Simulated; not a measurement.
Point defect: Au on a Si site in Si

All numbers below come from DFT r2SCAN, scalar-relativistic, plane waves, PAW. (500 eV cutoff, 2×2×2 k-mesh, shifted by half a step, Gaussian smearing of 0.01 eV, collinear spin in charge 0 alone)

Host crystal, relaxed:

```
Si
1.0
     0.00000    2.72185    2.72185
     2.72185    0.00000    2.72185
     2.72185    2.72185    0.00000
Si
2
Direct
  0.75000 0.75000 0.75000
  0.50000 0.50000 0.50000
```

Supercell of 32 atoms, rows in host cell vectors: 1 -3 1; -3 1 1; 1 1 -3. Atoms relax at the host's cell from a start displaced at random by 0.06 Å near the defect, so other minima may exist. The cell is small, so energies carry finite-size errors of tenths of an eV. The host's Kohn–Sham gap is 0.77 eV.

With moments and this functional the run may sit in a state above the lowest one. Spin-orbit coupling is left out, which matters for the bands and energies of heavy elements. Starting moments were lost in some runs.

Defect: Au on a Si site at (0.750, 0.750, 0.750) of the host cell, charge +1.

(1) Give the relaxed supercell.

## Answers

(1)
```
CELL_PARAMETERS angstrom
-5.44370 5.44370 -5.44370
5.44370 -5.44370 -5.44370
-5.44370 -5.44370 5.44370
ATOMIC_POSITIONS crystal
Au 0.49884 0.00008 0.24995
Si 0.25585 0.00214 0.49553
Si 0.99948 0.00048 0.74977
Si 0.75830 0.74799 0.25240
Si 0.74356 0.99889 0.00465
Si 0.50379 0.75193 0.50528
Si 0.24080 0.74444 0.73880
Si 0.99954 0.50051 0.24985
Si 0.99531 0.74931 0.99433
Si 0.74308 0.48987 0.49496
Si 0.49946 0.50044 0.74981
Si 0.24426 0.25666 0.24711
Si 0.25537 0.51121 0.00406
Si 0.00345 0.24909 0.50262
Si 0.75451 0.25281 0.76080
Si 0.49515 0.25167 0.99707
Si 0.75973 0.24981 0.51514
Si 0.50108 0.25152 0.74850
Si 0.24815 0.25490 0.99905
Si 0.00454 0.00001 0.50049
Si 0.99408 0.25057 0.25089
Si 0.75072 0.00099 0.75544
Si 0.48345 0.99537 0.98452
Si 0.25056 0.75052 0.49443
Si 0.23901 0.00582 0.23865
Si 0.99435 0.74610 0.74421
Si 0.74697 0.74939 0.00025
Si 0.49786 0.49752 0.49929
Si 0.51584 0.75096 0.26076
Si 0.25190 0.50338 0.75114
Si 0.00482 0.50696 0.00522
Si 0.74856 0.49403 0.24870
```
Around the defect: 4 Si at 2.44 Å. The run ended with a moment of 0.00 μB (no spin polarisation).

Cost: 4 runs of about 66 core-minutes in all, on Arm Neoverse V1 (shared hosts).